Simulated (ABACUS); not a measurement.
# HfN (Fm-3m) in ABACUS: reference runs

How does HfN come out in PBE? The cell is run as given and disturbed, then over a range of volumes.

All numbers are computed with ABACUS 3.10.1; they aren't measurements. Logs are shortened: lines on timing, memory, paths and dates and some standing lists are left out, and cuts for length are marked.

### Step 1. The crystal as given

It takes space group Fm-3m (No. 225, cubic). Conventional cell: a = 4.512 Å, b = 4.512 Å, c = 4.512 Å, α = 90.00°, β = 90.00°, γ = 90.00°. Hf (site symmetry m-3m) has 6 N at 2.26 Å as nearest neighbours. Around N (site symmetry m-3m) lie 6 Hf at 2.26 Å.

### Step 2. Equation of state, PBE, 10.79 Å³/atom (volume scaled by 0.94)

INPUT reads:

```
INPUT_PARAMETERS
suffix              HfN
calculation         scf
basis_type          pw
pseudo_dir          ./
symmetry            1
dft_functional      pbe
ecutwfc             84
pseudo_rcut         10
nspin               1
nbands              13
ks_solver           dav
smearing_method     fd
smearing_sigma      0.00367493
scf_thr             1e-08
scf_nmax            100
mixing_type         broyden
mixing_beta         0.7
cal_force           1
cal_stress          1
kpar                4
```

STRU reads:

```
ATOMIC_SPECIES
Hf 178.4900 Hf.upf
N 14.0070 N.upf

LATTICE_CONSTANT
1.8897261246

LATTICE_VECTORS
0.0000000000 2.2099462613 2.2099462613
2.2099462613 0.0000000000 2.2099462613
2.2099462613 2.2099462613 0.0000000000

ATOMIC_POSITIONS
Direct

Hf
0.0
1
0.0000000000 0.0000000000 0.0000000000 1 1 1

N
0.0
1
0.5000000000 0.5000000000 0.5000000000 1 1 1
```

KPT reads:

```
K_POINTS
0
Gamma
10 10 10 0 0 0
```

Potentials or basis: PseudoDojo NC SR 0.4.1 PBE standard, plane waves.

Command:

```sh
OMP_NUM_THREADS=1 mpirun -np 4 abacus > log
```

running log:

```text
ABACUS v3.10.1

               Atomic-orbital Based Ab-initio Computation at UStc

 ------------------------------------------------------------------------------------

 READING GENERAL INFORMATION
                           global_out_dir = OUT.HfN/
                           global_in_card = INPUT
                               pseudo_dir = ./
                              orbital_dir =
                                    DSIZE = 4
                                    GSIZE = 1

 READING UNITCELL INFORMATION
                                    ntype = 2
                  lattice constant (Bohr) = 1.88973
              lattice constant (Angstrom) = 1

 READING ATOM TYPE 1
                               atom label = Hf
                      L=0, number of zeta = 1
                      L=1, number of zeta = 1
                      L=2, number of zeta = 1
             number of atom for this type = 1

 READING ATOM TYPE 2
                               atom label = N
                      L=0, number of zeta = 1
                      L=1, number of zeta = 1
                      L=2, number of zeta = 1
             number of atom for this type = 1

                        TOTAL ATOM NUMBER = 2
DIRECT COORDINATES
    atom                   x                   y                   z     mag                  vx                  vy                  vz
taud_Hf1            0.0000000000        0.0000000000        0.0000000000  0.0000        0.0000000000        0.0000000000        0.0000000000
taud_N1            0.5000000000        0.5000000000        0.5000000000  0.0000        0.0000000000        0.0000000000        0.0000000000

                          Volume (Bohr^3) = 145.671
                             Volume (A^3) = 21.5861

 Lattice vectors: (Cartesian coordinate: in unit of a_0)
                   +0            +2.20995            +2.20995
             +2.20995                  +0            +2.20995
             +2.20995            +2.20995                  +0
 Reciprocal vectors: (Cartesian coordinate: in unit of 2 pi/a_0)
             -0.22625            +0.22625            +0.22625
             +0.22625            -0.22625            +0.22625
             +0.22625            +0.22625            -0.22625
 The esolver type has been set to : ksdft_pw

                PAO radial cut off (Bohr) = 10

 Read in pseudopotential file is Hf.upf
                     pseudopotential type = NC
          exchange-correlation functional = PBE
                 nonlocal core correction = 1
                        valence electrons = 12
                                     lmax = 3
                           number of zeta = 4
                     number of projectors = 8
                           L of projector = 0
[... 196 lines left out ...]

 number of pseudo atomic orbitals for Hf is 4
WARNING: norm of atomic wavefunction # 3 of atomic type Hf is 0.999757, renormalized
WARNING: norm of atomic wavefunction # 4 of atomic type Hf is 0.999781, renormalized

 number of pseudo atomic orbitals for N is 2
WARNING: norm of atomic wavefunction # 2 of atomic type N is 0.999999, renormalized

 -------------------------------------------
 SELF-CONSISTENT
 -------------------------------------------
                                 init_chg = atomic

 PW ALGORITHM --------------- ION=   1  ELEC=   1--------------------------------

 Density error is 0.520965842308
                          Error Threshold = 0.01
----------------------------------------------------------
     Energy           Rydberg                 eV
----------------------------------------------------------
 E_KohnSham     -133.5813530636      -1817.4675482142
 E_Harris       -133.4559164226      -1815.7608951598
 E_Fermi        1.4766970895         20.0914946375
----------------------------------------------------------
[... 99 lines left out ...]
 Density error is 4.14009881013e-10
                          Error Threshold = 1.16636594286e-10
----------------------------------------------------------
     Energy           Rydberg                 eV
----------------------------------------------------------
 E_KohnSham     -133.8137744617      -1820.6298035654
 E_KS(sigma->0) -133.8135471223      -1820.6267104546
 E_Harris       -133.8137845900      -1820.6299413681
 E_band         -3.0176640209        -41.0574253334
 E_one_elec     -3.3013423362        -44.9170668208
 E_Hartree      12.8949253450        175.4444599773
 E_xc           -34.9816460065       -475.9497111080
 E_Ewald        -108.4252567852      -1475.2012993922
 E_entropy(-TS) -0.0004546787        -0.0061862216
 E_descf        0.0000000000         0.0000000000
 E_exx          0.0000000000         0.0000000000
 E_Fermi        1.4789215974         20.1217606199
----------------------------------------------------------

 charge density convergence is achieved
 final etot is -1820.6298036 eV
 EFERMI = 20.12176062 eV

 STATE ENERGY(eV) AND OCCUPATIONS    NSPIN == 1
 1/12 kpoint (Cartesian) = 0.0000 0.0000 0.0000 (1917 pws)
       1       -42.4368     0.00200000
       2       -10.7958     0.00200000
       3       -10.7958     0.00200000
       4       -10.7958     0.00200000
       5        2.16678     0.00200000
       6        16.9664     0.00200000
       7        16.9664     0.00200000
       8        19.6886     0.00199965
       9        19.6886     0.00199965
      10        19.6886     0.00199965
      11        22.2158    1.29489e-21
      12        22.2158    1.29489e-21
      13        22.4818    6.34402e-24
[... 61 lines left out ...]
 6/12 kpoint (Cartesian) = 0.11312 0.11312 0.11312 (1892 pws)
       1       -42.3528     0.00800000
       2       -12.0185     0.00800000
       3       -10.9000     0.00800000
       4       -10.9000     0.00800000
       5        5.29709     0.00800000
       6        10.7703     0.00800000
       7        13.5048     0.00800000
       8        13.5048     0.00800000
       9        23.6237    3.05783e-33
      10        24.1166    1.60140e-37
      11        24.1166    1.60140e-37
      12        24.8717    4.41908e-44
      13        29.7038    4.72677e-86

[... levels at 6 further k points ...]

------------------------------------------------------------------------------------------
 TOTAL-FORCE (eV/Angstrom)
------------------------------------------------------------------------------------------
                       Hf1         0.0000000000         0.0000000000         0.0000000000
                        N1         0.0000000000         0.0000000000         0.0000000000
------------------------------------------------------------------------------------------

----------------------------------------------------------------
 TOTAL-STRESS (KBAR)
----------------------------------------------------------------
       264.6166365637         0.0000000000        -0.0000000000
        -0.0000000000       264.6166365637         0.0000000000
        -0.0000000000         0.0000000000       264.6166365637
----------------------------------------------------------------
 TOTAL-PRESSURE: 264.616637 KBAR

 --------------------------------------------
 !FINAL_ETOT_IS -1820.6298035653694569 eV
 --------------------------------------------
```

stdout:

```text
ABACUS v3.10.1

               Atomic-orbital Based Ab-initio Computation at UStc

%%%%%%%%%%%%%%%%%%%%%%%%%%%%%%%%%%%%%%%%%%%%%%%%%%%%%%%%%%%%%%%%%%%%%%%%%%%%%%%%%%%%%%%%%%%%%%%%%%%%%%%%%
 Warning: the number of valence electrons in pseudopotential > 4 for Hf: [Xe] 4f14 5d2 6s2
[... 36 lines left out ...]
 TOTAL-STRESS (KBAR)
----------------------------------------------------------------
       264.6166365637         0.0000000000        -0.0000000000
        -0.0000000000       264.6166365637         0.0000000000
        -0.0000000000         0.0000000000       264.6166365637
----------------------------------------------------------------
 TOTAL-PRESSURE: 264.616637 KBAR
```

It took 15 s on 4 MPI ranks of Intel Xeon Platinum 8175M at 2.50GHz (Skylake/Cascade Lake), shared host; peak memory 0.32 GiB.

What came out:

```yaml
Free_energy: -1820.6298 eV
Pressure: 26.5 GPa
Band_gap_on_the_k_mesh: none (metal or under the smearing width)
```

(Part 1 of 2 ends here.)
